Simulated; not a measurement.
## Rb3B12H12I, one structure, two calculations

Cell: a Materials Project structure (computed, not necessarily an observed phase), taken as it stands.

```cif
data_Rb3B12H12I
_symmetry_space_group_name_H-M 'R-3m:H'
_symmetry_Int_Tables_number 166
_cell_length_a 10.4734
_cell_length_b 10.4734
_cell_length_c 11.8169
_cell_angle_alpha 90.000
_cell_angle_beta 90.000
_cell_angle_gamma 120.000
loop_
_atom_site_label
_atom_site_type_symbol
_atom_site_symmetry_multiplicity
_atom_site_Wyckoff_symbol
_atom_site_fract_x
_atom_site_fract_y
_atom_site_fract_z
Rb Rb 9 e 0.1667 0.8333 0.3333
B4 B 18 h 0.4833 0.2416 0.3603
B8 B 18 h 0.9434 0.0566 0.1140
H16 H 18 h 0.1763 0.8237 0.6199
H20 H 18 h 0.0970 0.9030 0.8053
I I 3 b 0.0000 0.0000 0.5000
```

One atom of each set is listed; the run and its k-mesh use a cell of 28 atoms with edges of 7.22, 7.22, 7.22 Å.

First run. Level of theory: DFT, PBE, plane waves and PAW, scalar-relativistic, 420 eV cutoff, Γ-centred 5×5×5 k-points, Fermi–Dirac smearing 0.05 eV.

| site | V_zz (10²¹ V/m²) | η |
| --- | --- | --- |
| Rb | -2.83 | 0.20 |
| B4 | -0.65 | 0.01 |
| B8 | -0.75 | 0.03 |
| H16 | 1.90 | 0.02 |
| H20 | 1.93 | 0.04 |
| I | -2.80 | 0.00 |

Second run. The same atoms and settings, except that the gradients are read without the response of the frozen cores to their surroundings (frozen_core: stored), which the first run includes.

(1) Given the first result, estimate the second.

## Answers

(1) 

```tsv
site	V_zz	η	change of V_zz
Rb	-2.76	0.19	+0.07
B4	-0.67	0.01	-0.02
B8	-0.77	0.03	-0.02
H16	1.90	0.02	0.00
H20	1.93	0.04	0.00
I	-2.70	0.00	+0.10
```

The largest change of V_zz is on I, from -2.80 to -2.70. In per cent, |V_zz| changes by -2 on Rb, +2 on B, 0 on H, -3 on I (all sites that start above 0.5).

Without spin–orbit coupling the gradients at and beside I can be off by some per cent, at some sites by more.

Cost: of two timed runs behind this (inputs of 28 atoms), the shorter took 26 s of wall time and the longer 28 s, on one thread of Intel Xeon 6975P-C (Granite Rapids). Launch command: `dft run input.yaml --threads 1 --pin off --max-ram 2560MiB --backend cpu --events-out ev --progress --plain --runs-dir out`. The hosts were shared, so the times are rough. The program was a development build.
